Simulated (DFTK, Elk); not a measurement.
# Pt: energy against volume and a worked fit

It takes space group Im-3m (No. 229, cubic). The conventional cell has a = 3.168 Å, b = 3.168 Å, c = 3.168 Å, α = 90.00°, β = 90.00°, γ = 90.00°. Pt (site symmetry m-3m) is surrounded by 8 Pt at 2.74 Å.

This isn't the form of Pt at room conditions, which is fcc.

The cell was scaled at fixed shape and fractions and run with DFTK, PseudoDojo SR PBEsol 0.4.1 standard (PBEsol), cutoff 1143 eV; PBEsol, k mesh 12 × 12 × 12 on the cell of 1 atom, fermi-dirac occupations of 0.05 eV, no spin polarisation, no spin-orbit coupling. Energies are those that the program minimises, any entropy of the smearing included. For a metal such a mesh isn't converged to the digits shown.

| V (Å³/atom) | energy over the lowest row (meV/atom) |
| --- | --- |
| 14.9498 | 2.21 |
| 15.2678 | 0.00 |
| 15.5859 | 8.92 |
| 15.9040 | 27.60 |
| 16.2221 | 54.79 |
| 16.5402 | ? |
| 16.8582 | 130.53 |

Q: Fit the third-order Birch-Murnaghan form, give V0, B0 and B′, and predict the energy left open.

A: With y = (V0/V)^(2/3), E = E0 + (9 V0 B0/16) [(y - 1)³ B′ + (y - 1)² (6 - 4y)]. Least squares through the rows shown give V0 = 15.1669 Å³/atom, E0 = -0.58 meV, B0 = 278.7 GPa (1 eV/Å³ = 160.218 GPa) and B′ = 5.36, with a largest miss of 0.01 meV. At V = 16.5402 the form with these constants gives 89.42 meV; the run gave 89.43 meV an atom. Other set-ups at this level, from all their volumes (Å³/atom, GPa): Elk, all-electron APW+lo, large basis: V0 15.199, B0 279.8.

The bcc energy curve has its minimum at 15.1669 Å³/atom, below the volume of the listed cell, so that cell is stretched for this functional. The large bulk modulus, 278.7 GPa, reflects cohesion from the broad, partly filled 5d band together with the s electrons. Compression strengthens d-d hybridisation but also raises the kinetic energy and the repulsion between overlapping ion cores and filled states. That repulsion grows faster than the bonding gain, which explains why the crystal stiffens under pressure, as the positive B′ expresses.

The open energy is reproduced almost exactly, but it lies between fitted points and so tests interpolation rather than extrapolation. Only one fitted volume lies below the minimum, which leaves the compressed branch less directly tested. The all-electron values are close, suggesting that the pseudopotential has little effect on the equilibrium volume or stiffness. A minimum against uniform scaling doesn't establish that bcc Pt is metastable, since a tetragonal shear towards fcc could still lower the energy.

Wall times: PBEsol equation of state in Elk, 2.8 min on 2 threads of Arm Neoverse V2. The hosts were shared, so the times are rough.
